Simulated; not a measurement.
The system is FeSb.

```
CELL_PARAMETERS angstrom
4.06000 0.00000 0.00000
-2.03000 3.51606 0.00000
0.00000 0.00000 5.13000
ATOMIC_POSITIONS crystal
Sb 0.66667 0.33333 0.75000
Sb 0.33333 0.66667 0.25000
Fe 0.00000 0.00000 0.50000
Fe 0.00000 0.00000 0.00000
```

Base run:

```yaml
Program: an electronic-structure code
Functional: PBEsol
Potentials_or_basis: built-in PAW
Cutoff: 420 eV
Density_cutoff: 1680 eV
k_mesh: 8 × 8 × 5
Occupations: fermi-dirac, width 0.05 eV
Spin: collinear spin, ferromagnetic start
Starting_moments: "[0.0, 0.0, 3.0, 3.0] μB"
```

Its results: band gap on the k mesh none (metal or under the smearing width); pressure -9.1 GPa; net moment 3.02 μB per cell; site moments Sb -0.06; Fe +1.62 μB.

**Question.** After a change of settings the same cell gave: band gap on the k mesh none (metal or under the smearing width); pressure 2.2 GPa; net moment 4.56 μB per cell; site moments Sb -0.09; Fe +2.45 μB. Which change was it?
A. functional from PBEsol to r2SCAN; cutoff from 420 eV to 500 eV; density cutoff from 1680 eV to 2000 eV
B. functional from PBEsol to LDA
C. functional from PBEsol to BLYP

**Answer.** A.

Caveats: only a ferromagnetic start was run, and an antiferromagnetic order may lie lower in energy; the PAW data sets come from PBE, with cores solved anew for the run's functional, which leaves a small shift of forces and pressure; the magnetic or orbital state may not be the lowest (some runs).

Not every run made on this cell is shown here.

Run times: 8 timed runs behind this (inputs of 4 atoms) needed 7.2 s to 7.3 min of wall time each (median 2.9 min), on 2 threads of various AMD EPYC and Intel Xeon processors. Among them: BLYP band structure, 7.2 s; PBEsol band structure, 11 s; LDA band structure, 23 s; r2SCAN band structure, 6.6 min. The times give a sense of scale, and aren't a controlled comparison. The hosts were shared, and the program was a development build.
